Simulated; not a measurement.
Input and command of a calculation (plane waves; scalar-relativistic PAW potentials unless the input names others):

```yaml
crystal:
  lattice:
    - [1.7817210575, -2.4308081033, 0.0775602574]
    - [1.6723612853, 2.3536906308, 0.1142001961]
    - [0.5129910651, 0.0691195148, 8.408656986]
  atoms:
    - { symbol: Ta, position: [0.4663461871, 0.4711097373, 0.7465404444] }
    - { symbol: Ta, position: [0.0087058151, -0.0069711966, 0.5227701219] }
    - { symbol: Ta, position: [0.4782540847, 0.5051039572, 0.2186542565] }
    - { symbol: Ru, position: [0.0466939132, 0.0307575021, 0.0120351772] }
basis:
  ecutwfc: 420
kpoints:
  mp_grid: { grid: [18, 18, 6], shift: [0.5, 0.5, 0.5] }
hamiltonian:
  xc: pbesol
scf:
  occupations: { method: gaussian, width: 0.15 }
  initial_density: { chi_scale: 0.1 }
output:
  forces: true
  eigenvalues: true
  stress: true
```

```bash
dft run input.yaml --threads 2 --pin off --max-ram 5120MiB --backend cpu --events-out ev --progress --plain --runs-dir out
```

Abridged log:
```
Pseudopotentials: kind: paw
Pseudopotential: Ta, paw, valence charge 13, recommended cutoff 420 eV (normal)
Pseudopotential: Ru, paw, valence charge 16, recommended cutoff 420 eV (normal)
Functional definition: PBEsol
Crystal: 4 atoms, lattice volume = 69.204 Å³
Basis set: ecut = 420 eV, 1333 PW (Γ), exchange–correlation on 48×40×120 points (8 copies of the dense FFT grid, shifted against one another)
Bands: 33, of which v1, the nominal top of the filled ones, is band 28 counted from 1 (27 counted from 0)
Symmetry: 1 space group operations
Space group: P1 (ITA 1), of the structure as read, at distance tolerance 4.1e-5 Å
k-points: 972 of 1944 (time reversal used)
Initial density: superposition of atomic densities (chi_scale 0.1, normalization cell, long waves kept (reshape's long-wave potential 0.61 eV rms))
Initial wavefunctions: pseudopotential atomic-orbital guess
Functional: x = pbesol(κ = 0.804, μ = 0.12345679), c = pbesol(β = 0.046)
SCF iter   1: F=—  HF=-35265.141871 eV  |F-HF|=—  |Δ(HF+E_count)|=         —  Δρ=3.43e-1  dr2=5.43e2  ethr=3.10e-3  ⟨swp⟩=5.3  Hψ=130058  notcnv=0
SCF iter   2: F=—  HF=-35238.978198 eV  |F-HF|=—  |Δ(HF+E_count)|=    2.62e1  Δρ=9.88e-2  dr2=6.63e1  ethr=3.10e-3  ⟨swp⟩=4.3  Hψ=89338  notcnv=0  defer=236
SCF iter   3: F=—  HF=-35236.181096 eV  |F-HF|=—  |Δ(HF+E_count)|=    2.80e0  Δρ=7.35e-2  dr2=9.74e0  ethr=3.10e-3  ⟨swp⟩=4.2  Hψ=62619  notcnv=0  defer=334
SCF iter   4: F=—  HF=-35236.288096 eV  |F-HF|=—  |Δ(HF+E_count)|=   1.07e-1  Δρ=1.07e-1  dr2=1.49e1  ethr=3.10e-3  ⟨swp⟩=4.2  Hψ=83144  notcnv=0  defer=263
SCF iter   5: F=—  HF=-35235.246584 eV  |F-HF|=—  |Δ(HF+E_count)|=    1.04e0  Δρ=4.70e-2  dr2=2.88e0  ethr=3.10e-3  ⟨swp⟩=2.9  Hψ=52126  notcnv=0  defer=283
SCF iter   6: F=—  HF=-35235.005398 eV  |F-HF|=—  |Δ(HF+E_count)|=   2.41e-1  Δρ=8.59e-3  dr2=1.04e-1  ethr=3.10e-3  ⟨swp⟩=2.3  Hψ=45269  notcnv=0  defer=275
SCF iter   7: F=—  HF=-35234.998951 eV  |F-HF|=—  |Δ(HF+E_count)|=   6.45e-3  Δρ=1.08e-3  dr2=1.44e-3  ethr=1.89e-4  ⟨swp⟩=1.7  Hψ=38009  notcnv=0  defer=263
SCF iter   8: F=—  HF=-35234.999009 eV  |F-HF|=—  |Δ(HF+E_count)|=   5.85e-5  Δρ=1.51e-4  dr2=3.12e-5  ethr=2.63e-6  ⟨swp⟩=2.0  Hψ=43345  notcnv=0  defer=262
SCF iter   9: F=—  HF=-35234.999005 eV  |F-HF|=—  |Δ(HF+E_count)|=   4.13e-6  Δρ=6.41e-5  dr2=2.81e-6  ethr=5.67e-8  ⟨swp⟩=2.0  Hψ=56219  notcnv=0  defer=260
SCF iter  10: F=—  HF=-35234.999005 eV  |F-HF|=—  |Δ(HF+E_count)|=   3.77e-7  Δρ=1.46e-5  dr2=1.84e-7  ethr=5.10e-9  ⟨swp⟩=2.0  Hψ=37517  notcnv=0  defer=260
SCF iter  11: F=-35234.999005 eV  HF=-35234.999005 eV  |F-HF|=1.41e-9  |Δ(HF+E_count)|=   3.04e-8  Δρ=2.39e-6  dr2=2.86e-9  ethr=1.82e-10  ⟨swp⟩=9.3  Hψ=162824  notcnv=0
SCF 1 converged in 11 iterations: F = -35234.999005 eV  dr2 = 2.86e-9
SCF converged after 11 iterations
Free energy (F): -35234.999005 eV
Harris-Foulkes:  -35234.999005 eV  (|F-HF|=1.41e-9)
Internal energy: -35234.956618 eV  (E = F + TS)
E sigma→0 (E₀):  -35234.977811 eV
Entropy (-TS):   -0.042387 eV (-10.597 meV/atom)
Fermi energy:    19.229790 eV
--- Forces (eV/Å), atoms counted from 1 ---
  atom   1  Ta     0.24873112    -0.08551130     3.31855414
  atom   2  Ta     0.17791722     0.11130424    -3.94351359
  atom   3  Ta     0.06144481    -0.24579136     2.05068531
  atom   4  Ru    -0.48809206     0.21999818    -1.42574940
--- Stress (GPa, compression-positive) ---
        5.754018       3.413837      -9.509958
        3.413837      -5.865459      -0.393085
       -9.509957      -0.393086      11.635830
  P = ⅓ Tr σ = 3.8415 GPa (38.415 kbar)
```

Apart from outputs and empty bands, the input differs from a reference run on usual settings in kpoints.mp_grid.shift: not typed → [0.5, 0.5, 0.5]; scf.initial_density.chi_scale: not typed → 0.1. The reference, at the same geometry (not necessarily relaxed), gave pressure 3.87 GPa, largest force 3.967 eV/Å, no gap on the mesh. This run converged in 11 SCF iterations (reference: 6) with an energy at zero smearing 0.21 meV/atom below the reference's, pressure 3.84 GPa, largest force 3.949 eV/Å, no gap on the mesh.

Time: 42 s on 2 threads of AMD EPYC 9R45 96-Core Processor (Zen 5), on a shared host, peak memory 1.7 GiB.